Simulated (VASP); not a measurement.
**Ge2Mo under changes of volume**

One of the cells (15.341 Å³/atom); the others are scaled copies at fixed shape and fractional positions:

```
CELL_PARAMETERS angstrom
-1.67109 1.67109 4.12030
1.67109 -1.67109 4.12030
1.67109 1.67109 -4.12030
ATOMIC_POSITIONS crystal
Mo 0.00000 0.00000 0.00000
Ge 0.33833 0.33833 0.00000
Ge 0.66167 0.66167 0.00000
```

The cell comes from a database or a generator and needn't be the stable form of this composition.

* Program: VASP 6.6.1
* Functional: PBE
* Potentials or basis: VASP PAW PBE potentials, release 64 (Mo_sv, Ge_d)
* Cutoff: 520 eV
* k mesh: 11 × 11 × 11
* Occupations: fermi-dirac, width 0.05 eV
* Spin: no spin polarisation

| volume (Å³/atom) | energy over the lowest point (meV/atom) | pressure (GPa) | largest force (eV/Å) |
| --- | --- | --- | --- |
| 14.138 | ? | ? | ? |
| 14.439 | 35.45 | 12.4 | 0.243 |
| 14.740 | 16.19 | 8.1 | 0.175 |
| 15.341 | 0.00 | 0.7 | 0.052 |
| 15.642 | 1.51 | -2.4 | 0.003 |
| 15.943 | 8.52 | -5.1 | 0.054 |

What does the run at 14.138 Å³/atom give?

Energy over the lowest point 63.35 meV/atom; pressure 17.3 GPa; largest force 0.317 eV/Å.

Worked out: A Birch-Murnaghan fit of order 3 (a polynomial in V^(-2/3)) to the other rows has its minimum at 15.41 Å³/atom with B0 = V·E''(V) = 163 GPa and B' = 4.7 at fixed shape and positions, which overstates the stiffness. It gives 63.36 meV/atom at 14.138 Å³/atom, against the run's 63.35, and -dE/dV = 17.3 GPa, against 17.3.

Energies are extrapolated to zero smearing.

Cost: 6 timed runs behind this (PBE equation of state; inputs of 3 atoms) took 4.5 to 6 min of wall time each (median 4.9 min), on one MPI rank of Intel Xeon Platinum 8375C (Ice Lake). Launch command: `mpirun -np 1 vasp_std > vasp.out`. The hosts were shared with other jobs, which can slow a run.
